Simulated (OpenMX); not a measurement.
Input of an OpenMX 3.8.5 run:

File AlPt.dat:

```
System.CurrrentDirectory             ./
System.Name                          AlPt
DATA.PATH                            ./DFT_DATA13
level.of.stdout                      1
level.of.fileout                     0
Species.Number                       2
<Definition.of.Atomic.Species
  Pt  Pt7.0-s3p2d2f1         Pt_PBE13
  Al  Al7.0-s2p2d1           Al_PBE13
Definition.of.Atomic.Species>

Atoms.Number                         2
Atoms.SpeciesAndCoordinates.Unit     FRAC
<Atoms.SpeciesAndCoordinates
    1  Pt    0.5000000000    0.5000000000    0.5000000000   8.000  8.000
    2  Al    0.0000000000    0.0000000000    0.0000000000   1.500  1.500
Atoms.SpeciesAndCoordinates>

Atoms.UnitVectors.Unit               Ang
<Atoms.UnitVectors
     3.0915460000    0.0000000000    0.0000000000
     0.0000000000    3.0915460000    0.0000000000
     0.0000000000    0.0000000000    3.0915460000
Atoms.UnitVectors>

scf.XcType                           GGA-PBE
scf.SpinPolarization                 off
scf.ElectronicTemperature            580.226
scf.energycutoff                     400.0
scf.maxIter                          100
scf.EigenvalueSolver                 band
scf.Kgrid                            9 9 9
scf.Mixing.Type                      rmm-diisk
scf.Init.Mixing.Weight               0.05
scf.Min.Mixing.Weight                0.001
scf.Max.Mixing.Weight                0.3
scf.Mixing.History                   25
scf.Mixing.StartPulay                8
scf.criterion                        1.0e-8
scf.stress.tensor                    on
MD.Type                              nomd
```

Potentials or basis: OpenMX 2013 PBE set, Pt7.0-s3p2d2f1, Al7.0-s2p2d1, grid cutoff 400 Ry.

Run with:

```console
$ openmx AlPt.dat -nt 1 > AlPt.std
```

Task: Estimate the Mulliken charges.

Result: Pt -0.27; Al +0.27 e.

Task: What does it give for the pressure?

Result: 0.4 GPa.

Caveat: the basis of atomic orbitals isn't converged, which shifts pressures, moduli and gaps. The run has no spin-orbit coupling, so splittings on Pt are missing.

Run time: the PBE single point behind this (2 atoms in its input) took 1.7 min of wall time on one thread of Arm Neoverse V2. The host was shared, so the time is rough.
